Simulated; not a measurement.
**Property card for HfRu**

All numbers below come from an electronic-structure code, DFT r2SCAN, scalar-relativistic, plane waves, PAW.

Plane waves to 500 eV, a k mesh through Γ of 14×14×14 on the computed 2-atom cell and Gaussian smearing (0.10 eV); no spin polarisation.

The structure is relaxed at this level of theory with its symmetry kept. Whether it is the stable form of this composition wasn't checked.

```
CELL_PARAMETERS angstrom
3.23084 0.00000 0.00000
0.00000 3.23084 0.00000
0.00000 0.00000 3.23084
ATOMIC_POSITIONS crystal
Hf 0.00000 0.00000 0.00000
Ru 0.50000 0.50000 0.50000
```

(1) Formation energy from the elements' standard states (uncorrected)?

(2) Density of states at the Fermi level?

(3) Löwdin character within 0.5 eV of the Fermi level?

(4) Bulk modulus?

(5) Its pressure derivative?

(6) Bader charges (e)?

Spin-orbit coupling is left out, which matters for the bands of heavy elements.

## Answers

(1) -0.864 eV/atom.

(2) 0.29 states/eV per cell.

(3) Ru 4d 44 %, Hf 5d 40 %, unprojected 9 %.

(4) 208 GPa.

(5) 3.9.

(6) Hf (1 in the cell) 1.58, Ru (1 in the cell) -1.58.

Time and hardware: 11 of the runs behind this (inputs of 2 atoms) took 10 to 44 s of wall time each (median 14 s), on 1 to 4 threads of Arm Neoverse V2 (where recorded). Some hosts were shared with other jobs. The program was a development build.
